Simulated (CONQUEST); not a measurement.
## Ge under changes of volume

One of the cells (22.639 Å³/atom); the others are scaled copies at fixed shape and fractional positions:

```xyz
4
Lattice="4.0007 0.0000 0.0000 0.0000 4.0007 0.0000 0.0000 0.0000 5.6578" Properties=species:S:1:pos:R:3 pbc="T T T"
Ge    0.0000    2.0003    1.4145
Ge    2.0003    0.0000    4.2434
Ge    0.0000    0.0000    2.8289
Ge    2.0003    2.0003    0.0000
```

* Program: CONQUEST 1.3
* Functional: PBEsol
* Potentials or basis: PseudoDojo NC PBEsol, DZP, grid of 40 × 40 × 60 points
* k mesh: 7 × 7 × 5
* Occupations: fermi-dirac, width 0.05 eV
* Spin: no spin polarisation

| volume (Å³/atom) | energy over the lowest point (meV/atom) | pressure (GPa) |
| --- | --- | --- |
| 21.281 | ? | ? |
| 21.733 | 16.15 | 4.4 |
| 22.186 | 6.55 | 2.6 |
| 22.639 | 1.33 | 1.2 |
| 23.092 | 0.00 | -0.2 |
| 23.545 | 2.35 | -1.6 |
| 23.997 | 8.93 | -2.8 |

Q: What does the run at 21.281 Å³/atom give?

A: Energy over the lowest point 31.70 meV/atom; pressure 6.4 GPa.

Worked out: A Birch-Murnaghan fit of order 3 (a polynomial in V^(-2/3)) to the other rows has its minimum at 23.02 Å³/atom with B0 = V·E''(V) = 71 GPa (rough, since the energies scatter). It gives 29.65 meV/atom at 21.281 Å³/atom, against the run's 31.70, and -dE/dV = 5.5 GPa, against 6.4.

Energies are extrapolated to zero smearing.

Caveats: the basis of atomic orbitals isn't converged, which shifts pressures, moduli and gaps; the run breaks the cell's symmetry a little (some runs).

Run times: 7 timed runs behind this (PBEsol equation of state) took 28 to 36 s of wall time each (median 30 s), on one thread of AMD EPYC 9R45 (Zen 5). Launch command: `OMP_NUM_THREADS=1 Conquest`. The hosts were shared with other jobs, which can slow a run.
